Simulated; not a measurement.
**Sn$_{2}$Ir: how the free axis answers a strain**

Sn$_{2}$Ir, Fm-3m, a = 6.365 Å. The structure is a COD entry; whether it is the stable form wasn't checked. The program: r2SCAN, PAW, 500 eV, Γ-centred 8×8×6 mesh on 6 atoms, Gaussian smearing 0.10 eV; no spin polarisation. Series: biaxial strain in the a-b plane, c and atoms relaxed; x is the strain in per cent. The axes a, b, c are those of the computed cell (4.501, 4.501, 6.365 Å), along [1 1 0], [-1 1 0], [0 0 1] of the cell named above. y is the change of c in per cent of 6.365 Å.

| x (%) | y (%) |
| --- | --- |
| -4.5 | ? |
| -3.0 | 3.73 |
| -1.5 | 1.81 |
| 0.0 | 0.00 |
| 1.5 | -1.67 |
| 3.0 | -3.05 |
| 4.5 | -4.21 |

Fit y = c1 x + c2 x² to the other rows, say what c1 measures, and predict the missing y.

Least squares on the rows shown. y = −1.129 x + 0.04137 x². With no stress along c, c1 = −2C12/C11 = -1.129. At x = -4.5 the fit asked for gives 5.92 %. The run gave 5.64 %, so the fit is 0.28 % too high, 2.8 % of the span of the series, against an rms of 0.04 % on the fitted rows. The row lies outside the fitted range. With a term in x³ added, a fit to the same known rows predicts 5.70 %, so most of the miss is curvature that the known rows already hold.

Spin–orbit coupling is left out, which can shift energies with elements as heavy as these.

Wall times with 6 atoms in the input, where recorded: r2SCAN single point, 53 s; r2SCAN cell relaxation (6 runs), 4.3 to 5.6 min each. They ran on one thread of Arm Neoverse V1. Launch command: `dft run input.yaml --threads 1 --pin off --max-ram 2560MiB --backend cpu --events-out ev --progress --plain --runs-dir out`. This isn't a like-for-like benchmark. The hosts were shared, so the times are rough. The program was a development build.
